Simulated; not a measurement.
**Two-dimensional strain map in HCl**

All numbers below come from an electronic-structure code, DFT PBEsol, scalar-relativistic, plane waves, PAW. Cutoff 420 eV, Γ-centred 8×8×8 k-points, Gaussian smearing of 0.05 eV. No spin polarisation. Energies are free energies at this smearing, counted from the undisturbed cell; pressure is positive in compression.

The undisturbed cell (as given, not relaxed at this level; it stands at 0.4 GPa, and it needn't be the usual structure):

```xyz
2
Lattice="-2.1254 2.8742 2.1719 2.1254 -2.8742 2.1719 2.1254 2.8742 -2.1719" Properties=species:S:1:pos:R:3 pbc="T T T"
H     0.0000    0.0000    2.9821
Cl    0.0000    0.0000    4.2633
```

The cell holds molecules and no dispersion correction was added, so their binding is poorly described.

The cell is strained by p along both x and y and by q along z, fractional coordinates fixed. Points are written (p, q).

Energy above the undisturbed cell in meV/atom (a dash: not computed):

| p \ q | -0.080 | 0.000 | 0.080 |
| --- | --- | --- | --- |
| -0.080 | ? | -4.2 | 40.4 |
| 0.000 | ? | 0.0 | 48.5 |
| 0.080 | 126.6 | 5.8 | 56.2 |

Fill in the withheld energies.

(-0.080, -0.080): 122.8; (0.000, -0.080): 122.9.

Cost: 9 runs of about 0.97 core-minutes in all, on Arm Neoverse N1 (shared hosts).